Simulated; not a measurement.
**AlGaN$_{2}$: ideal shear of a crystal plane**

All numbers below come from DFT LDA, scalar-relativistic, plane waves, PAW. Settings: plane waves to 420 eV, k-mesh 7×7×2 (Γ-centred), Gaussian smearing 0.05 eV. No spin polarisation. Energies are free energies at this smearing, counted from the undisturbed cell; pressure is positive in compression.

Reference structure (relaxed at this level; it needn't be the usual structure):

```
Al Ga N
1.0
    -3.11529    0.00000    0.00000
     0.00000   -3.11529    0.00000
     0.00000    0.00000   13.15299
Al Ga N
3 3 6
Direct
  0.50000 0.50000 0.12337
  0.50000 0.50000 0.45670
  0.50000 0.50000 0.79003
  0.00000 0.00000 0.29003
  0.00000 0.00000 0.62337
  0.00000 0.00000 0.95670
  0.50000 0.00000 0.20338
  0.50000 0.00000 0.53672
  0.50000 0.00000 0.87005
  0.00000 0.50000 0.04335
  0.00000 0.50000 0.37668
  0.00000 0.50000 0.71002
```

The cut lies on the cell's a–b face, a (0 0 1) plane (indices in the standard cell, whose axes needn't be the Cartesian ones shown) of area 9.71 Å², between layers 1.14 Å apart. Vector c is tilted by f times 1·a − 1·b (length 4.406 Å) with the atoms' Cartesian places fixed: one unrelaxed fault a cell. The traction is dγ/du, the slope of γ against the slip u in Å. Some rows repeat others by symmetry and weren't run.

```csv
f,γ (mJ/m²),traction (GPa)
0.0000,0,0.0
0.0833,897,46.7
0.1667,3080,65.2
0.2500,5179,44.6
0.3333,6313,20.0
0.4167,6872,11.4
0.5000,7060,0.0
0.5833,6872,-11.4
0.6667,6313,-20.0
0.7500,5179,-44.6
0.8333,3080,-65.2
0.9167,897,-46.7
```

Task: Read off the first barrier and the stress needed to climb it, and compare with Frenkel's sinusoid.

Result: The first sampled maximum lies at f = 0.500, a slip of 2.20 Å, with γ ≈ 7060 mJ/m², which stands in for the unstable fault energy γ_us, and the steepest sampled slope before it is 65.2 GPa. A sinusoid γ = γ_us sin²(πu/λ) with its maximum there has λ = 4.41 Å and a largest slope πγ_us/λ = 50.3 GPa (1 mJ/m² per Å = 0.01 GPa).

Task: Is there a metastable fault on this line?

Result: Apart from points where γ returns to about zero, no local minimum shows among the samples, so at this sampling the line offers no fault for a dislocation to split on; a fault can still lie off the line.

The cut is rigid; relaxing the faces lowers these energies and usually the stresses.

The gap closes along the scan, which can put kinks into the curve.

Cost: 7 runs of about 7 core-minutes in all, on Intel Xeon Processor @ 2.50GHz (Skylake/Cascade Lake) (shared hosts).